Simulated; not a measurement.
The system is PtS2.

```
CELL_PARAMETERS angstrom
3.54320 0.00000 0.00000
-1.77160 3.06850 0.00000
0.00000 0.00000 5.03880
ATOMIC_POSITIONS crystal
Pt 0.00000 0.00000 0.00000
S 0.66667 0.33333 0.77300
S 0.33333 0.66667 0.22700
```

Base run:

| Quantity | Value |
| --- | --- |
| Program | unnamed code |
| Functional | PBE |
| Potentials or basis | all-electron LAPW, scalar-relativistic |
| Cutoff | 274 eV |
| Density cutoff | 1097 eV |
| Basis error allowed | 0.002 eV/atom |
| k mesh | 9 × 9 × 5 |
| Occupations | fermi-dirac, width 0.05 eV |
| Spin | no spin polarisation |

Its results: band gap on the k mesh 1.03 eV, indirect (least direct gap 1.07 eV); pressure 11.6 GPa; largest force 1.257 eV/Å.

Question: After a change of settings the same cell gave: band gap on the k mesh 0.96 eV, indirect (least direct gap 1.00 eV); pressure 6.4 GPa; largest force 0.951 eV/Å. Which change was it?
A. functional from PBE to PBEsol
B. functional from PBE to LDA
C. functional from PBE to r2SCAN

Answer: A.

PBEsol binds more tightly than PBE, so the same cell stands under less pressure.

Caveats: spin-orbit coupling is left out, which moves the levels of the heavy elements; forces of over 1 eV/Å show positions far from the minimum, so gaps and moduli don't describe the material at rest (some runs).

Not every run made on this cell is shown here.

Wall time of the runs with 3 atoms in the input: LDA band structure, 27 s; PBEsol band structure, 28 s; PBEsol single point, 28 s; PBE band structure, 28 s; r2SCAN band structure, 31 s. They ran on 2 threads of AMD EPYC 7R43 (Zen 3) or Intel Xeon at 2.5 GHz (Skylake/Cascade Lake). This isn't a like-for-like benchmark. The hosts were shared, so the times are rough. The program was a development build.
